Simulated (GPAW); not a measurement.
Crystal: InTe.

```xyz
2
Lattice="0.0000 3.0800 3.0800 3.0800 0.0000 3.0800 3.0800 3.0800 0.0000" Properties=species:S:1:pos:R:3 pbc="T T T"
Te    3.0800    3.0800    3.0800
In    0.0000    0.0000    0.0000
```

Base run:

| Item | Value |
| --- | --- |
| Program | GPAW 26.7.0 |
| Functional | revPBE |
| Potentials or basis | the program's PAW data sets (release 1.2.1) made for this functional |
| Cutoff | 510 eV |
| Basis | pw |
| k mesh | 5 × 5 × 5 |
| Occupations | fermi-dirac, width 0.01 eV |
| Spin | no spin polarisation |

Its results: band gap on the k mesh none (metal or under the smearing width); pressure 3.0 GPa.

Task: The run is repeated on the same cell with these changes: functional from revPBE to WC; potentials or basis from the program's PAW data sets (release 1.2.1) made for this functional to PAW data sets generated in the run's folder for this functional. What comes out?

Result: Band gap on the k mesh none (metal or under the smearing width); pressure -1.1 GPa.

Caveats: the cutoff is short for stress and forces, so pressures can be off by a GPa or more.

Run times: of two timed runs behind this (inputs of 2 atoms), the shorter needed 6.6 s of wall time and the longer 17 s, on one thread of Intel Xeon Platinum 8375C (Ice Lake). The hosts were shared with other jobs.
